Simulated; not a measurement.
InTe:

```xyz
2
Lattice="3.8824 0.0000 0.0000 0.0000 3.8824 0.0000 0.0000 0.0000 3.8824" Properties=species:S:1:pos:R:3 pbc="T T T"
Te    1.9412    1.9412    1.9412
In    0.0000    0.0000    0.0000
```

The cell comes from a database or a generator and needn't be the stable form of this composition.

```yaml
Program: an electronic-structure code
Task: relaxation of cell and atoms
Functional: RPBE
Potentials_or_basis: built-in PAW
Cutoff: "420 eV (not typed: the program's choice for these potentials)"
k_mesh: 7 × 7 × 7
Occupations: fermi-dirac, width 0.05 eV
Spin: no spin polarisation
```

At the start: volume 29.26 Å³/atom.

Task: Where does the relaxation end?

Result: It ends after 4 steps and the volume is 30.52 Å³/atom (+4.3 %); space group Pm-3m (No. 221, to 0.05 Å).

Step by step:
```tsv
step	energy change (eV)	largest force (eV/Å)	volume (Å³)
1	0.0000	0.0000	58.52
2	-0.0112	0.0000	60.73
3	-0.0113	0.0000	61.05
4	-0.0119	0.0000	61.05
```

Final structure:
```xyz
2
Lattice="3.9375 0.0000 0.0000 0.0000 3.9375 0.0000 0.0000 0.0000 3.9375" Properties=species:S:1:pos:R:3 pbc="T T T"
Te    1.9688    1.9688    1.9688
In    0.0000    0.0000    0.0000
```

Caveat: the plane-wave basis is chosen anew once the cell has moved, so the energies of steps on either side of that aren't comparable; the PAW data sets come from PBE, with cores solved anew for the run's functional, which leaves a small shift of forces and pressure.

The RPBE cell relaxation behind this (2 atoms in its input) took 8.1 s on 2 threads of Intel Xeon at 2.5 GHz (Skylake/Cascade Lake), with a peak memory of 0.37 GiB. The command was `dft run input.yaml --threads 2 --pin off --max-ram 5632MiB --backend cpu --events-out ev --progress --plain --runs-dir out`. The host was shared, and the program was a development build.
